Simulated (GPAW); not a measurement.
Crystal: NaCl.

```
Cl Na
1.0
     3.50219    0.00000    0.00000
     0.00000    3.50219    0.00000
     0.00000    0.00000    3.50219
Cl Na
1 1
Direct
  0.50000 0.50000 0.50000
  0.00000 0.00000 0.00000
```

Measurements of this composition are mostly on another form, of space group No. 225.

| Property | Result |
| --- | --- |
| Program | GPAW 26.7.0 |
| Task | relaxation of cell and atoms |
| Functional | RPBE |
| Potentials or basis | the program's PAW data sets (release 1.2.1) made for this functional |
| Cutoff | 800 eV |
| Basis | pw |
| k mesh | 8 × 8 × 8 |
| Occupations | fermi-dirac, width 0.05 eV |
| Spin | no spin polarisation |

At the start: pressure 1.9 GPa; volume 21.48 Å³/atom.

Where does the relaxation end?

Over 3 steps the energy falls by 9.7 meV/atom and the volume is 23.05 Å³/atom (+7.3 %); space group Pm-3m (No. 221, to 0.05 Å).

Step by step:
```csv
step,energy change (eV),largest force (eV/Å),pressure (GPa),volume (Å³)
1,0.0000,0.0000,1.92,42.96
2,-0.0028,0.0000,1.76,43.19
3,-0.0195,0.0000,0.13,46.09
```

Final structure:
```yaml
crystal:
  lattice:
    - [3.58550, 0.00000, 0.00000]
    - [0.00000, 3.58550, 0.00000]
    - [0.00000, 0.00000, 3.58550]
  atoms:
    - { symbol: Cl, position: [0.50000, 0.50000, 0.50000] }
    - { symbol: Na, position: [0.00000, 0.00000, 0.00000] }
```

Caveat: the real-space grid changes only in steps as the cell moves.

Run time: the RPBE cell relaxation behind this (2 atoms in its input) took 51 s of wall time on one thread of Arm Neoverse V1. The host was shared with other jobs, which can slow a run.
